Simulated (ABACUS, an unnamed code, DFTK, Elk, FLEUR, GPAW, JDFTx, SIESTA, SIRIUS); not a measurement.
**ScF3: 10 runs at one level of theory**

```
CELL_PARAMETERS angstrom
4.01245 0.00000 0.00000
0.00000 4.01245 0.00000
0.00000 0.00000 4.01245
ATOMIC_POSITIONS crystal
Sc 0.00000 0.00000 0.00000
F 0.00000 0.00000 0.50000
F 0.00000 0.50000 0.00000
F 0.50000 0.00000 0.00000
```

Alike in all runs: task equation of state; functional PBEsol; k mesh 7 × 7 × 7; occupations fermi-dirac, width 0.05 eV; no spin polarisation; no spin-orbit coupling.

| program and potentials | plane-wave cutoff (eV) | notes | equilibrium volume (Å³/atom) | bulk modulus (GPa) |
| --- | --- | --- | --- | --- |
| FLEUR, all-electron, FLAPW | - | - | 16.25 | 96.1 |
| JDFTx, PseudoDojo-SR-PBEsol-0.4.1-standard with smoothed tails | 1143 | - | 16.21 | 96.6 |
| Elk, all-electron APW+lo, large basis | - | - | 16.25 | 96.3 |
| GPAW, PAW data sets generated for this functional | 800 | - | ? | ? |
| ABACUS, PseudoDojo NC SR 0.4.1 PBEsol standard, plane waves | 1143 | - | 16.21 | 96.6 |
| DFTK, PseudoDojo SR PBEsol 0.4.1 standard (PBEsol) | 1143 | - | 16.21 | 96.6 |
| SIRIUS, all-electron FP-LAPW, apw+lo standard | - | - | 16.24 | 96.2 |
| SIESTA, files PseudoDojo sr-pbesol-0.4.1-standard, DZP (energy shift 0.003 Ry; two zetas on semicore shells) | - | atomic basis | 16.47 | 93.8 |
| unnamed code, all-electron LAPW, scalar-relativistic | - | - | 16.25 | 96.3 |
| SIRIUS, PseudoDojo 0.4.1 PBEsol standard (scalar relativistic) | 1152 | - | 16.21 | 96.6 |

Task: Estimate from the other rows what the run with GPAW, PAW data sets generated for this functional gave.

Result: Equilibrium volume 16.31 Å³/atom; bulk modulus 96.6 GPa. The other rows, which needn't bracket it: equilibrium volume 16.21 to 16.47; bulk modulus 93.8 to 96.6.

Timing: PBEsol equation of state in GPAW, 3.8 min on one thread. The hosts were shared, so the times are rough. The unnamed code was a development build.
